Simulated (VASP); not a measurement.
# Al2O3 (R-3) in VASP: notebook, part 3 of 3

VASP 6.6.1.

## 4. Atomic charges, PBEsol

The input, INCAR:

```
  PREC = Accurate
  ENCUT = 520
  EDIFF = 1E-6
  ISMEAR = 0
  SIGMA = 0.02
  LREAL = F
  LASPH = T
  NELM = 80
  ALGO = Fast
  ISIF = 2
  LWAVE = F
  LCHARG = F
  GGA = PS
  LORBIT = 11
```

The input, KPOINTS:

```
regular mesh
0
Gamma
  5 5 5
```

The input, POSCAR:

```
Al2O3
1.0
    2.3988000139      1.3849478338      4.4627087000
   -2.3988000139      1.3849478338      4.4627087000
    0.0000000000     -2.7698956675      4.4627087000
Al O
4 6
Direct
    0.6931981500      0.6931981500      0.6931981500
    0.3068018500      0.3068018500      0.3068018500
    0.5000000000      0.5000000000      0.5000000000
    0.0000000000      0.0000000000      0.0000000000
    0.1079725200      0.3960377100      0.7203614700
    0.2796385300      0.8920274800      0.6039622900
    0.6039622900      0.2796385300      0.8920274800
    0.3960377100      0.7203614700      0.1079725200
    0.7203614700      0.1079725200      0.3960377100
    0.8920274800      0.6039622900      0.2796385300
```

Potentials or basis: VASP PAW PBE potentials, release 64 (Al, O).

On the command line:

```bash
$ cat potpaw_PBE.64/Al/POTCAR potpaw_PBE.64/O/POTCAR > POTCAR
$ mpirun -np 1 vasp_std > vasp.out
```

OUTCAR:

```text
PREC = Accurate
   ENCUT = 520
   EDIFF = 1E-6
   ISMEAR = 0
   LREAL = F
   LASPH = T
   NELM = 80
   ISIF = 2
   GGA = PS
   LORBIT = 11

 ion  position               nearest neighbor table
   1  0.693  0.693  0.693-   5 1.83   8 1.83   9 1.83  10 2.00   6 2.00   7 2.00   3 2.59   4 2.79
                             4 2.79   4 2.79   2 2.86   2 2.86   2 2.86   3 3.35   3 3.35   3 3.35
   2  0.307  0.307  0.307-  10 1.83   7 1.83   6 1.83   5 2.00   9 2.00   8 2.00   3 2.59   4 2.79
                             4 2.79   4 2.79   1 2.86   1 2.86   1 2.86   3 3.35   3 3.35   3 3.35
   3  0.500  0.500  0.500-   7 1.92   8 1.92   6 1.92   9 1.92   5 1.92  10 1.92   1 2.59   2 2.59
                             2 3.35   1 3.35   2 3.35   2 3.35   1 3.35   1 3.35
   4  0.000  0.000  0.000-   7 1.91   8 1.91   6 1.91   9 1.91   5 1.91  10 1.91   1 2.79   1 2.79
                             2 2.79   2 2.79   1 2.79   2 2.79
   5  0.108  0.396  0.720-   1 1.83   4 1.91   3 1.92   2 2.00
   6  0.280  0.892  0.604-   2 1.83   4 1.91   3 1.92   1 2.00
   7  0.604  0.280  0.892-   2 1.83   4 1.91   3 1.92   1 2.00
   8  0.396  0.720  0.108-   1 1.83   4 1.91   3 1.92   2 2.00
   9  0.720  0.108  0.396-   1 1.83   4 1.91   3 1.92   2 2.00
  10  0.892  0.604  0.280-   2 1.83   4 1.91   3 1.92   1 2.00

  LATTYP: Found a trigonal (rhomboedric) cell.
 ALAT       =     5.2524366679
 COS(alpha) =     0.5828459811

  Lattice vectors:

 A1 = (   2.3988000139,   1.3849478338,   4.4627087000)
 A2 = (  -2.3988000139,   1.3849478338,   4.4627087000)
 A3 = (   0.0000000000,  -2.7698956675,   4.4627087000)

Analysis of symmetry for initial positions (statically):
=====================================================================
 Subroutine PRICEL returns:
 Original cell was already a primitive cell.

 Routine SETGRP: Setting up the symmetry group for a
 trigonal (rhombohedral) supercell.

 Subroutine GETGRP returns: Found  6 space group operations
 (whereof  6 operations were pure point group operations)
 out of a pool of 12 trial point group operations.

The static configuration has the point symmetry S_6 .

Analysis of symmetry for dynamics (positions and initial velocities):
=====================================================================
 Subroutine PRICEL returns:
 Original cell was already a primitive cell.

 Routine SETGRP: Setting up the symmetry group for a
 trigonal (rhombohedral) supercell.

 Subroutine GETGRP returns: Found  6 space group operations
 (whereof  6 operations were pure point group operations)
 out of a pool of 12 trial point group operations.

The dynamic configuration has the point symmetry S_6 .

 Subroutine INISYM returns: Found  6 space group operations
 (whereof  6 operations are pure point group operations),
 and found     1 'primitive' translations

----------------------------------------------------------------------------------------

                                     Primitive cell

  volume of cell :      88.9564

  direct lattice vectors                    reciprocal lattice vectors
     2.398800014  1.384947834  4.462708700     0.208437551  0.120341476  0.074693052
    -2.398800014  1.384947834  4.462708700    -0.208437551  0.120341476  0.074693052
     0.000000000 -2.769895668  4.462708700     0.000000000 -0.240682952  0.074693052
[... 94 lines left out ...]
   LSORBIT =      F    spin-orbit coupling
   LASPH  =      T    aspherical Exc in radial PAW
   ENCUT  =  520.0 eV  38.22 Ry    6.18 a.u.   9.77  9.77  9.77*2*pi/ulx,y,z
   NELM   =     80;   NELMIN=  2; NELMDL= -5     # of ELM steps
   EDIFF  = 0.1E-05   stopping-criterion for ELM
   LREAL  =      F    real-space projection
   EDIFFG = 0.1E-04   stopping-criterion for IOM
   NSW    =      0    number of steps for IOM
   IBRION =     -1    ionic relax: 0-MD 1-quasi-New 2-CG
   NFREE  =      0    steps in history (QN), initial steepest desc. (CG)
   ISIF   =      2    stress and relaxation
   ISYM   =      2    0-nonsym 1-usesym 2-fastsym
   POTIM  = 0.5000    time-step for ionic-motion
   TEBEG  =    0.0;   TEEND  =   0.0 temperature during run
   PSTRESS=    0.0 pullay stress
   NELECT =      48.0000    total number of electrons
   NUPDOWN=      -1.0000    fix difference up-down
   EMIN   =  10.00;   EMAX   =-10.00  energy-range for DOS
   EFERMI =   0.00;   METHOD = LEGACY
   ISMEAR =     0;   SIGMA  =   0.02  broadening in eV -4-tet -1-fermi 0-gaus
   EFERMI_NEDOS =   21; number of points for ismear=-14 and -15
   IALGO  =     68    algorithm
   IMIX   =      4    mixing-type and parameters
     AMIX     =   0.40;   BMIX     =  1.00
     AMIX_MAG =   1.60;   BMIX_MAG =  1.00
  volume/ion in A,a.u.               =       8.90        60.03
  Fermi-wavevector in a.u.,A,eV,Ry     =   1.332793  2.518614 24.168548  1.776338
  Thomas-Fermi vector in A             =   2.461701
   LORBIT       =     11    0 simple, 1 ext, 2 COOP (PROOUT), +10 PAW based schemes
   GGA     = PS    functional components
   LHFCALC =     F    Hartree Fock is set to
   AEXX    =    0.0000 exact exchange contribution
   IVDW    =     0    specifies the selected vdW correction
   LEPSILON=     F    determine dielectric tensor
   LRPA    =     F    only Hartree local field effects (RPA)
 non-spin polarized calculation
 RMM-DIIS sequential band-by-band and
 Gauss-broadening in eV      SIGMA  =   0.02
  energy-cutoff  :      520.00
  volume of cell :       88.96
 maximum number of plane-waves:      2416
   NGX = 19   NGY = 19   NGZ = 19

 number of electron      47.9999997 magnetization

 Free energy of the ion-electron system (eV)
  ---------------------------------------------------
  ext. energy  EPLUGINS =         0.00000000
  ---------------------------------------------------
  free energy    TOTEN  =       -77.91276543 eV

  energy without entropy =      -77.91276543  energy(sigma->0) =      -77.91276543

 E-fermi :   5.4854     XC(G=0): -11.5932

 val. band max:        5.3386395012   @ k =   0.2000   0.2000   0.2000
 cond. band min:      11.3098984480   @ k =   0.0000   0.0000   0.0000
 fundamental gap:      5.9712589467
 Fermi energy:         5.4853590514

 k-point     1 :       0.0000    0.0000    0.0000
  band No.  band energies     occupation
      1     -13.8511      2.00000
      2     -11.4131      2.00000
      3     -11.0628      2.00000
      4     -11.0628      2.00000
      5     -11.0497      2.00000
      6     -11.0497      2.00000
[... 748 lines left out ...]
     29      16.7014      0.00000
     30      17.2307      0.00000

------------------------ aborting loop because EDIFF is reached ----------------------------------------

  FORCE on cell =-STRESS in cart. coord.  units (eV):
  Direction    XX          YY          ZZ          XY          YZ          ZX
  --------------------------------------------------------------------------------------
  -------------------------------------------------------------------------------------
  Total        1.6544585      1.6544585      1.5860654      0.0000000      0.0000000      0.0000000
  in kB       29.7981440     29.7981440     28.5663287      0.0000004      0.0000000      0.0000000
  external PRESSURE =      29.3875389 kB  Pullay stress =       0.0000000 kB

 VOLUME and BASIS-vectors are now :
 -----------------------------------------------------------------------------
  energy-cutoff  :      520.00
  volume of cell :       88.96
      direct lattice vectors                 reciprocal lattice vectors
     2.398800014  1.384947834  4.462708700     0.208437551  0.120341476  0.074693052
    -2.398800014  1.384947834  4.462708700    -0.208437551  0.120341476  0.074693052
     0.000000000 -2.769895668  4.462708700     0.000000000 -0.240682952  0.074693052

 POSITION                                       TOTAL-FORCE (eV/Angst)
 -----------------------------------------------------------------------------------
      0.00000      0.00000      9.28062         0.000000      0.000000      0.021512
      0.00000      0.00000      4.10750         0.000000     -0.000000     -0.021512
      0.00000      0.00000      6.69406         0.000000     -0.000000      0.000000
      0.00000      0.00000      0.00000         0.000000     -0.000000      0.000000
     -0.69101     -1.29730      5.46401         0.065948     -0.033005      0.138692
     -1.46900     -0.05022      7.92411         0.004391     -0.073615     -0.138692
      0.77799     -1.24708      7.92411         0.061557      0.040611     -0.138692
     -0.77799      1.24708      5.46401        -0.061557     -0.040611      0.138692
      1.46900      0.05022      5.46401        -0.004391      0.073615      0.138692
      0.69101      1.29730      7.92411        -0.065948      0.033005     -0.138692
 -----------------------------------------------------------------------------------
    total drift:                               -0.000000      0.000000     -0.000000

  FREE ENERGIE OF THE ION-ELECTRON SYSTEM (eV)
  ---------------------------------------------------
  free  energy   TOTEN  =       -77.9127654289 eV

  energy  without entropy=      -77.9127654289  energy(sigma->0) =      -77.91276543

 total charge

# of ion       s       p       d       tot
------------------------------------------
    1        0.328   0.426   0.000   0.754
    2        0.328   0.426   0.000   0.754
    3        0.300   0.386   0.000   0.686
    4        0.310   0.405   0.000   0.715
    5        1.545   3.619   0.000   5.164
    6        1.545   3.619   0.000   5.164
    7        1.545   3.619   0.000   5.164
    8        1.545   3.619   0.000   5.164
    9        1.545   3.619   0.000   5.164
   10        1.545   3.619   0.000   5.164
--------------------------------------------------
tot         10.534  23.357   0.000  33.890
```

Run time: 46 s. Hardware: 1 thread of Intel Xeon 6975P-C (Granite Rapids), shared host; peak memory 0.25 GiB.

Results:

```yaml
Free_energy: -77.9128 eV
Pressure: 2.9 GPa
Largest_force: 0.157 eV/Å
Band_gap_on_the_k_mesh: 5.97 eV, indirect (least direct gap 5.99 eV)
Valence_electrons_inside_the_program's_atomic_spheres: Al 0.75, 0.69, 0.71; O 5.16
```

Forces on the atoms (eV/Å):
```
Al   0.000  0.000  0.022
Al   0.000  0.000 -0.022
Al   0.000  0.000  0.000
Al   0.000  0.000  0.000
O    0.066 -0.033  0.139
O    0.004 -0.074 -0.139
O    0.062  0.041 -0.139
O   -0.062 -0.041  0.139
O   -0.004  0.074  0.139
O   -0.066  0.033 -0.139
```

Caveat: the PAW data sets were made with another functional, which shifts forces and pressure a little; an odd mesh through Γ misses points on the zone boundary, where band edges often lie.

## 5. Electron localisation function, PBEsol

The input, INCAR:

```
PREC = Accurate ; ENCUT = 520
EDIFF = 1E-7 ; ISMEAR = 0
SIGMA = 0.02 ; LREAL = False
LASPH = True ; NELM = 60
ALGO = Normal ; ISIF = 2
LWAVE = False ; LCHARG = True
GGA = PS ; LELF = True
```

The input, KPOINTS:

```
Automatic mesh
0
Gamma
  5 5 5
```

POSCAR is that of step 4.

On the command line:

```bash
$ cat potpaw_PBE.64/Al/POTCAR potpaw_PBE.64/O/POTCAR > POTCAR
$ mpirun -np 1 vasp_std > vasp.out
```

Wall time 40 s (1 thread of Intel Xeon 6975P-C (Granite Rapids), shared host); peak memory 0.24 GiB.

It converged, with:

```
Free energy            : -77.9128 eV
Pressure               : 2.9 GPa
Largest force          : 0.157 eV/Å
Band gap on the k mesh : 5.97 eV, indirect (least direct gap 5.99 eV)
```

Forces in eV/Å, atoms in the order of the input:
```
Al   0.000  0.000  0.022
Al   0.000  0.000 -0.022
Al   0.000  0.000  0.000
Al   0.000  0.000  0.000
O    0.066 -0.033  0.139
O    0.004 -0.074 -0.139
O    0.062  0.041 -0.139
O   -0.062 -0.041  0.139
O   -0.004  0.074  0.139
O   -0.066  0.033 -0.139
```

Stress tensor (GPa, compression positive):
```
2.99 0.00 0.00
0.00 2.99 0.00
0.00 0.00 2.86
```

Levels at points of the mesh, in eV from the valence-band top:
| k point | band 22 | band 23 | band 24 | band 25 | band 26 | band 27 |
| --- | --- | --- | --- | --- | --- | --- |
| (0.00, 0.00, 0.00) | -0.05 | -0.02 | -0.02 | 5.97 | 8.87 | 10.81 |

Caveat: the PAW data sets were made with another functional, which shifts forces and pressure a little; an odd mesh through Γ misses points on the zone boundary, where band edges often lie.

## 6. The runs side by side

| task | level | cell | cutoff (eV) | smearing | target pressure | gap on the mesh (eV) | pressure (GPa) | largest force (eV/Å) |
| --- | --- | --- | --- | --- | --- | --- | --- | --- |
| relaxation of cell and atoms | PBE | relaxed to 20 GPa | 600 | fermi-dirac 0.05 eV | 20 GPa | 6.55 | 20.1 | 0.01 |
| relaxation of cell and atoms | PBE | relaxed to 30 GPa | 600 | fermi-dirac 0.05 eV | 30 GPa | 6.87 | 30.0 | 0.01 |
| atomic charges | PBEsol | as given | 520 | gaussian 0.02 eV | - | 5.97 | 2.9 | 0.16 |
| electron localisation function | PBEsol | as given | 520 | gaussian 0.02 eV | - | 5.97 | 2.9 | 0.16 |

Alike in all rows: potentials or basis VASP PAW PBE potentials, release 64 (Al, O); no spin polarisation; k mesh 5 × 5 × 5.

Caveats: the cell is relaxed towards a set pressure, so the enthalpy falls and the energy may rise (some runs); the PAW data sets were made with another functional, which shifts forces and pressure a little (some runs); an odd mesh through Γ misses points on the zone boundary, where band edges often lie (some runs).

Total energies depend on the potentials used, so only differences within one code and one set of settings carry meaning.
